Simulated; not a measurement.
# WS2 (Tungstenite) (P6_3/mmc): notebook

Aim: see how the results for WS2 (Tungstenite) move with the level of theory and the settings. Levels: PBE, PBE+D3(BJ), PBE+D3(BJ)-ATM, PBE+D4. Tasks: relaxation of cell and atoms.

All numbers are computed with an electronic-structure code; they aren't measurements. Logs are shortened: lines on timing, memory, paths and dates and some standing lists are left out, and cuts for length are marked.

### Step 1. Starting point

The structure is hexagonal, space group P6_3/mmc (No. 194). The conventional cell has a = 3.180 Å, b = 3.180 Å, c = 12.500 Å, α = 90.00°, β = 90.00°, γ = 120.00°. W (site symmetry -6m2) is surrounded by 6 S at 2.41 Å. Around S (site symmetry 3m) lie 3 W at 2.41 Å.

### Step 2. Relaxation of cell and atoms, PBE

The input, input.yaml:

```yaml
crystal:
  lattice:
    - [3.18, 0.0, 0.0]
    - [-1.59, 2.753960784, 0.0]
    - [0.0, 0.0, 12.5]
  atoms:
    - { symbol: W, position: [0.6666666667, 0.3333333333, 0.75] }
    - { symbol: W, position: [0.3333333333, 0.6666666667, 0.25] }
    - { symbol: S, position: [0.6666666667, 0.3333333333, 0.375] }
    - { symbol: S, position: [0.3333333333, 0.6666666667, 0.875] }
    - { symbol: S, position: [0.6666666667, 0.3333333333, 0.125] }
    - { symbol: S, position: [0.3333333333, 0.6666666667, 0.625] }
hamiltonian:
  xc: pbe
  pseudopotentials: { kind: paw }
kpoints:
  mp_grid: { grid: [10, 10, 3] }
scf:
  occupations: { method: fermi_dirac, width: 0.05 }
output:
  forces: true
  stress: true
  eigenvalues: true
relax:
  f_tol: 0.01
  max_steps: 40
  cell: { stress_tol: 0.05 }
```

Potentials or basis: built-in PAW.

Started as:

```console
> dft run input.yaml --threads 2 --pin off --max-ram 5632MiB --backend cpu --events-out ev --progress --plain --runs-dir out
```

The log of the run:

```text
Warning: RAYON_NUM_THREADS=2 ignored (pool sized by the plan → 2); use --threads N
Engine: dft, aarch64-unknown-linux-gnu
Pseudopotentials: kind: paw
Pseudopotential: W, paw, valence charge 14, recommended cutoff 420 eV (normal), W.paw
Pseudopotential: S, paw, valence charge 6, recommended cutoff 420 eV (normal), S.paw
Functional definition: PBE
  parameter kappa = 0.804
  parameter beta = 0.06672455060314922
  exchange = pbe_x(kappa = kappa, mu = beta*pi^2/3)
  correlation = pbe_c(beta = beta)
Crystal: 6 atoms, lattice volume = 109.470 Å³
Basis set: ecut = 420 eV, 2129 PW (Γ), exchange–correlation on 48×48×180 points (8 copies of the dense FFT grid, shifted against one another)
Bands: 32, of which v1, the nominal top of the filled ones, is band 26 counted from 1 (25 counted from 0)
Symmetry: 24 space group operations
Space group: P63/mmc (ITA 194), of the structure as read, at distance tolerance 4.8e-5 Å
k-points: 28 of 300
Non-local potential: W, projectors of the file, l = 0: 3, l = 1: 2, l = 2: 2, l = 3: 1
Non-local potential: S, projectors of the file, l = 0: 2, l = 1: 2, l = 2: 2
PAW form: soft (Blöchl's): semilocal exchange-correlation on the pseudo side does not see the compensation charge
PAW one-centre angular grid: W, 590 points (default); XC on 64 Gauss nodes
PAW one-centre angular grid: S, 110 points (default); XC on 64 Gauss nodes
Initial density: superposition of atomic densities (neutral atoms: chi_scale 0, normalization atom), corrected by the library's trained network
Initial wavefunctions: pseudopotential atomic-orbital guess
Functional: x = pbe(κ = 0.804, μ = 0.2195149727645171), c = pbe(β = 0.06672455060314922)
SCF iter   1: F=—  HF=-24382.791122 eV  |F-HF|=—  |Δ(HF+E_count)|=         —  Δρ=5.08e-3  dr2=1.58e-2  ethr=1.77e-3  ⟨swp⟩=6.2  Hψ=4158  notcnv=0
preconditioner: auto → Resta (q_TF=auto, 2.410 Å⁻¹)  ε∞=7.5  [insulator: Δε(μ)=1.113 eV  Ē_g=8.375 eV  σ=0.050 eV  W_gap=1.00  n_scr=26 (ndim 8)  ℏωp=21.3 eV  f_vac=0.025  D(μ)=0.00/eV (n_scr^D=0)  ε∞_Penn≈7.5]
SCF iter   2: F=—  HF=-24382.795647 eV  |F-HF|=—  |Δ(HF+E_count)|=   4.53e-3  Δρ=2.71e-3  dr2=2.07e-3  ethr=3.04e-5  ⟨swp⟩=2.1  Hψ=1473  notcnv=0
SCF iter   3: F=—  HF=-24382.799401 eV  |F-HF|=—  |Δ(HF+E_count)|=   3.75e-3  Δρ=1.17e-3  dr2=4.37e-4  ethr=3.99e-6  ⟨swp⟩=2.4  Hψ=1320  notcnv=0
SCF iter   4: F=—  HF=-24382.800318 eV  |F-HF|=—  |Δ(HF+E_count)|=   9.17e-4  Δρ=6.41e-5  dr2=5.32e-6  ethr=8.41e-7  ⟨swp⟩=2.0  Hψ=1346  notcnv=0
SCF iter   5: F=—  HF=-24382.800337 eV  |F-HF|=—  |Δ(HF+E_count)|=   1.86e-5  Δρ=1.38e-5  dr2=2.39e-7  ethr=1.02e-8  ⟨swp⟩=2.0  Hψ=1483  notcnv=0
SCF iter   6: F=-24382.800337 eV  HF=-24382.800337 eV  |F-HF|=1.38e-8  |Δ(HF+E_count)|=   4.17e-8  Δρ=4.86e-6  dr2=3.28e-8  ethr=1.92e-10  ⟨swp⟩=7.8  Hψ=3913  notcnv=0
SCF 1 converged in 6 iterations: F = -24382.800337 eV  dr2 = 3.28e-8
relax step   1: F+E_penalty+E_count = -24382.80033699 eV  Δ(F+E_penalty+E_count) = +0.000e0 eV  max|allowed force component| = 1.291e-1 eV/Å  Δτ_max = 0.0000 Å  P = +2.276 GPa  Ω = 109.470 Å³  (6 SCF iters, dr2 threshold 1.00e-7 eV, accepted)
Crystal: 6 atoms, lattice volume = 116.634 Å³
Basis set: ecut = 420 eV, 2299 PW (Γ), exchange–correlation on 48×48×180 points (8 copies of the dense FFT grid, shifted against one another)
[... 162 lines left out ...]
Free energy (F): -24382.883140 eV
Harris-Foulkes:  -24382.883140 eV  (|F-HF|=1.09e-11)
Internal energy: -24382.883140 eV  (E = F + TS)
E sigma→0 (E₀):  -24382.883140 eV
Fermi energy:    8.968804 eV
--- Per-component energies (eV) ---
  E_band       = -532.709482
  E_kinetic    = 1329.990029
  E_local      = -5406.160479  (includes V_loc(G=0)·N_el)
  E_nonlocal   = 114.493517
  E_hartree    = 2263.824513
  E_xc         = -923.281825
  E_vxc        = -828.641323  (∫ρ·V_xc dr)
  E_paw        = -19526.112796  (= ΣΔE_a)
  E_vpaw       = -270.040424  (= ΣTr[D̂ρ^β])
  E_aug_tail   = -0.000120  (compensation charges beyond the density's cutoff)
  E_ewald      = -2235.635979
  E_smearing   = -0.000000  (= −TS)
  E_closure    = -0.000000  (closes the sum)
  Σ components = -24382.883140   (vs F -24382.883140, Δ=0.00e0)
--- Forces (eV/Å), atoms counted from 1 ---
  atom   1  W      0.00000000     0.00000000    -0.00000000
  atom   2  W     -0.00000000    -0.00000000     0.00000000
  atom   3  S      0.00000000     0.00000000     0.00002883
  atom   4  S     -0.00000000    -0.00000000     0.00002883
  atom   5  S      0.00000000     0.00000000    -0.00002883
  atom   6  S     -0.00000000    -0.00000000    -0.00002883
  max |Σ_I F_I| component: 4.63e-18 eV/Å
--- Stress (GPa, compression-positive) ---
        0.001246       0.000000       0.000000
        0.000000       0.001246      -0.000000
        0.000000      -0.000000       0.004994
  P = ⅓ Tr σ = 0.0025 GPa (0.025 kbar)
--- Band table (eV; the first three rows and the last of 28) ---
  k-point 0: bands = ["-65.9902", "-65.9902", "-30.2620", "-30.2620", "-30.1143", "-30.1143", "-30.1142", "-30.1142", "-6.7585", "-6.7425", "-5.1444", "-5.1101", "1.5842", "1.7428", "5.1339", "5.1339", "5.1345", "5.1345", "5.6023", "6.1709", "6.3572", "6.3572", "6.3596", "6.3596", "7.7398", "8.1556", "10.8464", "10.8464", "10.8472", "10.8472", "10.9903", "10.9903"]
  k-point 1: bands = ["-65.9902", "-65.9902", "-30.2620", "-30.2620", "-30.1143", "-30.1143", "-30.1143", "-30.1143", "-6.7545", "-6.7466", "-5.1358", "-5.1187", "1.6222", "1.7013", "5.1340", "5.1340", "5.1343", "5.1343", "5.7277", "6.0069", "6.3578", "6.3578", "6.3590", "6.3590", "7.8680", "8.0710", "10.8466", "10.8466", "10.8470", "10.8470", "10.9931", "10.9931"]
  k-point 2: bands = ["-65.9886", "-65.9886", "-30.2563", "-30.2563", "-30.1461", "-30.1461", "-30.1217", "-30.1217", "-6.5963", "-6.5804", "-5.0839", "-5.0514", "1.7782", "1.9367", "4.7198", "4.7213", "5.1980", "5.2921", "5.2932", "5.4875", "6.1081", "6.1110", "6.4921", "6.7289", "7.6952", "8.0060", "10.5591", "10.7062", "10.7346", "10.7570", "10.8485", "10.8628"]
  k-point 27: bands = ["-65.9721", "-65.9721", "-30.3726", "-30.3726", "-30.3034", "-30.3034", "-30.1953", "-30.1953", "-4.3952", "-4.3936", "-4.2506", "-4.2489", "2.3286", "2.3347", "2.4866", "2.4902", "3.7168", "3.7178", "4.1525", "4.1702", "4.6642", "4.6890", "5.7013", "5.7132", "7.8163", "7.8283", "9.9756", "9.9794", "11.2887", "11.4021", "11.7901", "11.8457"]
--- Relaxed structure (12 steps of the walk, 12 accepted, 2 SCFs on fresh bases) ---
  F+E_penalty+E_count = -24382.88314032 eV   max|allowed force component| = 2.883e-5 eV/Å   (the final SCF, on the basis selected at the relaxed cell)
  cell:  # Å, volume = 130.7297 Å³
    - [3.1877423038403854, 5.121092677065677e-33, 4.267577230888064e-33]
    - [-1.5938711519201927, 2.7606658158441064, -2.5772882507913652e-33]
    - [1.8452574504741696e-32, 6.710027092633347e-34, 14.855159584094993]
  atoms:
    - { symbol: W, position: [0.6666666666666666, 0.3333333333333333, 0.7500000000000001] }
    - { symbol: W, position: [0.3333333333333333, 0.6666666666666666, 0.25] }
    - { symbol: S, position: [0.6666666666666666, 0.3333333333333333, 0.3557595536388217] }
    - { symbol: S, position: [0.3333333333333333, 0.6666666666666666, 0.855759553638822] }
    - { symbol: S, position: [0.6666666666666666, 0.3333333333333333, 0.14424044636117825] }
    - { symbol: S, position: [0.3333333333333333, 0.6666666666666666, 0.6442404463611782] }
```

Run time: 60 s. Hardware: 2 threads of Arm Neoverse V1, shared host; peak memory 0.45 GiB.

Results:

- Free energy: -24382.8831 eV
- Relaxed volume: 21.79 Å³/atom
- Relaxed cell: a = 3.188 Å, b = 3.188 Å, c = 14.855 Å, α = 90.00°, β = 90.00°, γ = 120.00°
- Space group after relaxing (to 0.05 Å): P6_3/mmc (No. 194)
- Energy gained by relaxing: 13.8 meV/atom
- Ionic steps: 14
- Pressure after relaxing: 0.0 GPa
- Band gap on the k mesh: 1.78 eV, indirect (least direct gap 2.14 eV)

Step by step:
| step | energy change (eV) | largest force (eV/Å) | volume (Å³) |
| --- | --- | --- | --- |
| 1 | 0.0000 | 0.1291 | 109.47 |
| 2 | -0.0488 | 0.1077 | 116.63 |
| 3 | -0.0680 | 0.0337 | 118.92 |
| 4 | -0.0727 | 0.0212 | 121.30 |
| 5 | -0.0743 | 0.0176 | 123.38 |
| 6 | -0.0743 | 0.0175 | 124.49 |
| 7 | -0.0744 | 0.0007 | 124.42 |
| 8 | -0.0802 | 0.0014 | 124.42 |
| 9 | -0.0813 | 0.0071 | 126.37 |
| 10 | -0.0818 | 0.0237 | 129.08 |
| 11 | -0.0818 | 0.0010 | 129.58 |
| 12 | -0.0817 | 0.0025 | 130.56 |
| 13 | -0.0817 | 0.0003 | 130.73 |
| 14 | -0.0828 | 0.0000 | 130.73 |

Final structure:
```
CELL_PARAMETERS angstrom
3.18774 0.00000 0.00000
-1.59387 2.76067 0.00000
0.00000 0.00000 14.85516
ATOMIC_POSITIONS crystal
W 0.66667 0.33333 0.75000
W 0.33333 0.66667 0.25000
S 0.66667 0.33333 0.35576
S 0.33333 0.66667 0.85576
S 0.66667 0.33333 0.14424
S 0.33333 0.66667 0.64424
```

Levels at points of the mesh, in eV from the valence-band top:
```
            k point  band 22  band 23  band 24  band 25  band 26  band 27  band 28  band 29  band 30  band 31
 (0.00, 0.00, 0.00)    -1.80    -1.80    -1.80    -0.42     0.00     2.69     2.69     2.69     2.69     2.83
(0.00, -0.50, 0.00)    -2.29    -1.46    -1.45    -1.10    -1.09     2.65     2.65     3.07     3.12     3.72
```

Caveat: the volume moved by over 15 %; odd divisions of the mesh miss points on the zone boundary, where band edges often lie, so the gap on the mesh can be too wide; the plane-wave basis is chosen anew once the cell has moved, so the energies of steps on either side of that aren't comparable; spin-orbit coupling is left out, which moves the levels of the heavy elements; this functional lacks dispersion, which binds the layers, so the pressure and a relaxed spacing across them are unreliable, and here the layers came unbound. A k mesh can miss the band edges.

### Step 3. Relaxation of cell and atoms, PBE+D3(BJ)

input.yaml: that of step 2 with these lines changed.

```diff
@@ -15,2 +15,3 @@
   pseudopotentials: { kind: paw }
+  dispersion: d3bj
 kpoints:
```

Potentials or basis: built-in PAW.

Started as:

```console
> dft run input.yaml --threads 2 --pin off --max-ram 5632MiB --backend cpu --events-out ev --progress --plain --runs-dir out
```

Wall time 24 s (2 threads of Arm Neoverse V1, shared host); peak memory 0.42 GiB.

The run converged. Its results:

* Free energy: -24385.3203 eV
* Relaxed volume: 17.43 Å³/atom
* Relaxed cell: a = 3.154 Å, b = 3.154 Å, c = 12.143 Å, α = 90.00°, β = 90.00°, γ = 120.00°
* Space group after relaxing (to 0.05 Å): P6_3/mmc (No. 194)
* Energy gained by relaxing: 5.5 meV/atom
* Ionic steps: 5
* Pressure after relaxing: 0.0 GPa
* Band gap on the k mesh: 0.96 eV, indirect (least direct gap 2.15 eV)

The path:
```
step  energy change (eV)  largest force (eV/Å)  volume (Å³)
   1              0.0000                0.1355       109.47
   2             -0.0322                0.0242       105.52
   3             -0.0337                0.0233       104.43
   4             -0.0337                0.0014       104.60
   5             -0.0330                0.0013       104.60
```

Final structure:
```
W S
1.0
     3.15381    0.00000    0.00000
    -1.57691    2.73128    0.00000
     0.00000    0.00000   12.14326
W S
2 4
Cartesian
  1.5769 0.9104 9.1074
  0.0000 1.8209 3.0358
  1.5769 0.9104 4.6107
  0.0000 1.8209 10.6823
  1.5769 0.9104 1.4609
  0.0000 1.8209 7.5326
```

Levels at points of the mesh, in eV from the valence-band top:
```tsv
k point	band 24	band 25	band 26	band 27	band 28	band 29
(0.00, 0.00, 0.00)	-1.42	-1.30	0.00	2.25	2.25	2.26
(0.00, -0.50, 0.00)	-1.79	-1.78	-1.56	2.27	2.32	2.53
```

Caveat: odd divisions of the mesh miss points on the zone boundary, where band edges often lie, so the gap on the mesh can be too wide; the plane-wave basis is chosen anew once the cell has moved, so the energies of steps on either side of that aren't comparable; spin-orbit coupling is left out, which moves the levels of the heavy elements. A k mesh can miss the band edges.

### Step 4. Relaxation of cell and atoms, PBE+D3(BJ)-ATM

input.yaml: that of step 3 with these lines changed.

```diff
@@ -15,3 +15,3 @@
   pseudopotentials: { kind: paw }
-  dispersion: d3bj
+  dispersion: d3bjatm
 kpoints:
@@ -24,2 +24,6 @@
   eigenvalues: true
+  write_density: true
+  write_potential: true
+  elf: true
+  volumetric_format: npy
 relax:
```

Started as:

```console
> dft run input.yaml --threads 2 --pin off --max-ram 5632MiB --backend cpu --events-out ev --progress --plain --runs-dir out
```

Wall time 29 s (2 threads of Arm Neoverse V1, shared host); peak memory 0.42 GiB.

It converged, with:

```
Free energy                            : -24385.1437 eV
Relaxed volume                         : 17.64 Å³/atom
Relaxed cell                           : a = 3.159 Å, b = 3.159 Å, c = 12.249 Å, α = 90.00°, β = 90.00°, γ = 120.00°
Space group after relaxing (to 0.05 Å) : P6_3/mmc (No. 194)
Energy gained by relaxing              : 3.2 meV/atom
Ionic steps                            : 5
Pressure after relaxing                : 0.0 GPa
Band gap on the k mesh                 : 1.01 eV, indirect (least direct gap 2.14 eV)
```

The path:
| step | energy change (eV) | largest force (eV/Å) | volume (Å³) |
| --- | --- | --- | --- |
| 1 | 0.0000 | 0.1350 | 109.47 |
| 2 | -0.0187 | 0.0093 | 106.56 |
| 3 | -0.0195 | 0.0125 | 105.76 |
| 4 | -0.0195 | 0.0002 | 105.83 |
| 5 | -0.0189 | 0.0001 | 105.83 |

Final structure:
```xyz
6
Lattice="3.1587 0.0000 0.0000 -1.5793 2.7355 0.0000 0.0000 0.0000 12.2487" Properties=species:S:1:pos:R:3 pbc="T T T"
W     1.5793    0.9118    9.1865
W     0.0000    1.8236    3.0622
S     1.5793    0.9118    4.6365
S     0.0000    1.8236   10.7609
S     1.5793    0.9118    1.4878
S     0.0000    1.8236    7.6122
```

Levels at points of the mesh, in eV from the valence-band top:
```tsv
k point	band 23	band 24	band 25	band 26	band 27	band 28	band 29	band 30
(0.00, 0.00, 0.00)	-2.20	-1.46	-1.24	0.00	2.27	2.27	2.28	2.28
(0.00, -0.50, 0.00)	-2.00	-1.78	-1.74	-1.54	2.28	2.33	2.56	2.87
```

Caveat: odd divisions of the mesh miss points on the zone boundary, where band edges often lie, so the gap on the mesh can be too wide; the plane-wave basis is chosen anew once the cell has moved, so the energies of steps on either side of that aren't comparable; spin-orbit coupling is left out, which moves the levels of the heavy elements.

### Step 5. Relaxation of cell and atoms, PBE+D4

input.yaml: that of step 4 with these lines changed.

```diff
@@ -15,3 +15,3 @@
   pseudopotentials: { kind: paw }
-  dispersion: d3bjatm
+  dispersion: d4
 kpoints:
@@ -24,6 +24,2 @@
   eigenvalues: true
-  write_density: true
-  write_potential: true
-  elf: true
-  volumetric_format: npy
 relax:
```

Started as:

```console
> dft run input.yaml --threads 2 --pin off --max-ram 5632MiB --backend cpu --events-out ev --progress --plain --runs-dir out
```

Wall time 24 s (2 threads of Arm Neoverse V1, shared host); peak memory 0.42 GiB.

The run converged. Its results:

| Item | Value |
| --- | --- |
| Free energy | -24385.4174 eV |
| Relaxed volume | 17.53 Å³/atom |
| Relaxed cell | a = 3.156 Å, b = 3.156 Å, c = 12.198 Å, α = 90.00°, β = 90.00°, γ = 120.00° |
| Space group after relaxing (to 0.05 Å) | P6_3/mmc (No. 194) |
| Energy gained by relaxing | 4.3 meV/atom |
| Ionic steps | 5 |
| Pressure after relaxing | 0.0 GPa |
| Band gap on the k mesh | 0.99 eV, indirect (least direct gap 2.15 eV) |

Step by step:
```csv
step,energy change (eV),largest force (eV/Å),volume (Å³)
1,0.0000,0.1360,109.47
2,-0.0255,0.0166,106.00
3,-0.0266,0.0179,105.09
4,-0.0266,0.0012,105.20
5,-0.0259,0.0011,105.20
```

Final structure:
```
W S
1.0
     3.15563    0.00000    0.00000
    -1.57781    2.73285    0.00000
     0.00000    0.00000   12.19837
W S
2 4
Direct
  0.66667 0.33333 0.75000
  0.33333 0.66667 0.25000
  0.66667 0.33333 0.37911
  0.33333 0.66667 0.87911
  0.66667 0.33333 0.12089
  0.33333 0.66667 0.62089
```

Levels at points of the mesh, in eV from the valence-band top:
```
            k point  band 24  band 25  band 26  band 27  band 28  band 29
 (0.00, 0.00, 0.00)    -1.44    -1.27     0.00     2.27     2.27     2.28
(0.00, -0.50, 0.00)    -1.78    -1.76    -1.55     2.28     2.33     2.55
```

Caveat: odd divisions of the mesh miss points on the zone boundary, where band edges often lie, so the gap on the mesh can be too wide; the plane-wave basis is chosen anew once the cell has moved, so the energies of steps on either side of that aren't comparable; spin-orbit coupling is left out, which moves the levels of the heavy elements. A k mesh can miss the band edges.

### Step 6. The runs side by side

```tsv
level	gap on the mesh (eV)	pressure (GPa)	relaxed volume (Å³/atom)
PBE	1.78	0.0	21.79
PBE+D3(BJ)	0.96	0.0	17.43
PBE+D3(BJ)-ATM	1.01	0.0	17.64
PBE+D4	0.99	0.0	17.53
```

Alike in all rows: task relaxation of cell and atoms; potentials or basis built-in PAW; no spin polarisation; cell relaxed; k mesh 10 × 10 × 3; cutoff (eV) 420; smearing fermi-dirac 0.05 eV.

Caveats: odd divisions of the mesh miss points on the zone boundary, where band edges often lie, so the gap on the mesh can be too wide; the plane-wave basis is chosen anew once the cell has moved, so the energies of steps on either side of that aren't comparable; spin-orbit coupling is left out, which moves the levels of the heavy elements; the volume moved by over 15 % (some runs); this functional lacks dispersion, which binds the layers, so the pressure and a relaxed spacing across them are unreliable, and here the layers came unbound (some runs).

Total energies depend on the potentials used, so only differences within one code and one set of settings carry meaning.
